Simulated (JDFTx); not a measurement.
The system is GaP.

```
Ga P
1.0
     3.84172    0.00000    0.00000
    -1.92086    3.32703    0.00000
     0.00000    0.00000    6.33293
Ga P
2 2
Direct
  0.33333 0.66667 0.00005
  0.66667 0.33333 0.50005
  0.33333 0.66667 0.37395
  0.66667 0.33333 0.87395
```

Measurements of this composition are mostly on another form, of space group No. 216.

Base run:

* Program: JDFTx 1.7.0 (patched build)
* Functional: BLYP
* Potentials or basis: PseudoDojo-SR-PBE-0.5-standard
* Cutoff: 1088 eV
* Density cutoff: 8708 eV
* k mesh: 8 × 8 × 4
* Occupations: fermi-dirac, width 0.05 eV
* Spin: no spin polarisation

Its results: band gap on the k mesh 1.37 eV, direct; pressure 6.1 GPa.

Question: The run is repeated on the same cell with these changes: functional from BLYP to PBEsol; potentials or basis from PseudoDojo-SR-PBE-0.5-standard to PseudoDojo-SR-PBEsol-0.4.1-standard. What comes out?

Answer: Band gap on the k mesh 1.27 eV, direct; pressure -0.5 GPa.

Caveats: the potentials were made for another functional, which shifts forces and pressure (some runs).

A k mesh can miss the band edges.

Wall times with 4 atoms in the input: PBEsol single point, 4.8 min on one thread of Intel Xeon Platinum 8259CL (Skylake/Cascade Lake); BLYP single point, 4.8 min on one thread of Arm Neoverse V2. The times give a sense of scale, and aren't a controlled comparison. The hosts were shared with other jobs, which can slow a run.
